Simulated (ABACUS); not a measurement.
## SiC (Moissanite 3C): single point with revPBE

**The experiment to reproduce.**

From “Insight into the structural, elastic and electronic properties of a new orthorhombic 6O-SiC polytype”, 2020, pmc:7200658, for a bulk crystal of SiC: band gap 2.4 eV (indirect).

The system is SiC (Moissanite 3C).

```
CELL_PARAMETERS angstrom
0.00000 2.17900 2.17900
2.17900 0.00000 2.17900
2.17900 2.17900 0.00000
ATOMIC_POSITIONS crystal
Si 0.00000 0.00000 0.00000
C 0.75000 0.75000 0.75000
```

```
Program                                       : ABACUS 3.10.1
Task                                          : single point
Functional                                    : revPBE
Potentials or basis                           : SPMS ONCV 1.0 PBE
Cutoff                                        : 1116 eV
Density cutoff                                : 4463 eV
Basis                                         : plane waves
k mesh                                        : 8 × 8 × 8
Occupations                                   : fermi-dirac, width 0.05 eV
Spin                                          : no spin polarisation
Radial cutoff of the potentials (pseudo_rcut) : 10 bohr
SCF threshold on the density                  : 1e-08
Max SCF steps                                 : 100
Eigensolver                                   : dav
Mixing                                        : broyden
Mixing share                                  : 0.7
Symmetry key                                  : 1
Bands                                         : 14
```

```
Pressure               : 3.9 GPa
Band gap on the k mesh : 1.40 eV, indirect (least direct gap 4.59 eV)
```

Levels at points of the mesh, in eV from the valence-band top:
| k point | band 1 | band 2 | band 3 | band 4 | band 5 | band 6 | band 7 | band 8 | band 9 |
| --- | --- | --- | --- | --- | --- | --- | --- | --- | --- |
| (0.00, 0.00, 0.00) | -15.40 | 0.00 | 0.00 | 0.00 | 6.25 | 7.32 | 7.32 | 7.32 | 14.53 |
| (0.50, 0.50, 0.50) | -11.84 | -8.52 | -1.05 | -1.05 | 5.46 | 7.25 | 7.25 | 10.10 | 16.27 |
| (0.50, 0.50, 0.00) | -10.39 | -7.79 | -3.19 | -3.19 | 1.40 | 4.38 | 14.01 | 14.01 | 14.81 |

Wall time 5.7 s on 4 MPI ranks on Intel(R) Xeon(R) Platinum 8259CL CPU @ 2.50GHz (Skylake/Cascade Lake), on a shared host, peak memory 0.32 GiB a rank.

A measured gap of SiC is 2.4 eV (indirect; quoted in “Insight into the structural, elastic and electronic properties of a new orthorhombic 6O-SiC polytype”, 2020, pmc:7200658); the calculated 1.40 eV misses it by -1.00 eV. The value is that of revPBE on a finite k mesh, which can miss the band edges, without temperature or zero-point motion. Semilocal functionals fall short of measured gaps as a rule.

Caveat: the potentials were made for another functional, which shifts forces and pressure.
